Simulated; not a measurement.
Density of states of SrHg

Space group Pm-3m (No. 221). a = 3.955 Å, b = 3.955 Å, c = 3.955 Å, α = 90.00°, β = 90.00°, γ = 90.00°
```json
{"atom": "Sr", "site": "1b", "symmetry": "m-3m", "x": "0.5000", "y": "0.5000", "z": "0.5000"}
{"atom": "Hg", "site": "1a", "symmetry": "m-3m", "x": "0.0000", "y": "0.0000", "z": "0.0000"}
```

The runs use the primitive cell with vectors (3.955, 0.000, 0.000), (0.000, 3.955, 0.000), (0.000, 0.000, 3.955) Å, to which the k mesh refers.

The cell is COD entry 1523313, as deposited and not checked against the literature; nothing was relaxed.

Spin–orbit coupling is left out, though it moves levels of the heavy atoms by tenths of an eV or more.

The calculation used DFT, PBE, all-electron LAPW, scalar-relativistic.

Sampling and basis: a Γ-centred 8×8×8 k mesh, Fermi–Dirac smearing of 0.08 eV, basis error target 1 meV/atom, no spin polarisation.

States per eV and cell, averaged over 0.6 eV, from -5.8 to 3.6 eV, with energies (bin centres) from the Fermi level; empty bins are left out. 

| E (eV) | total |
| --- | --- |
| -5.6 | 0.45 |
| -5.0 | 0.95 |
| -4.4 | 1.25 |
| -3.8 | 0.32 |
| -3.2 | 0.08 |
| -2.6 | 0.01 |
| -2.0 | 0.18 |
| -1.4 | 0.50 |
| -0.8 | 1.50 |
| -0.2 | 1.37 |
| 0.4 | 1.21 |
| 1.0 | 1.19 |
| 1.6 | 1.21 |
| 2.2 | 2.86 |
| 2.8 | 2.22 |
| 3.4 | 0.97 |

Run time: the run behind this (2 atoms in its input) took 11 s of wall time on one thread (processor not recorded). The program was a development build.
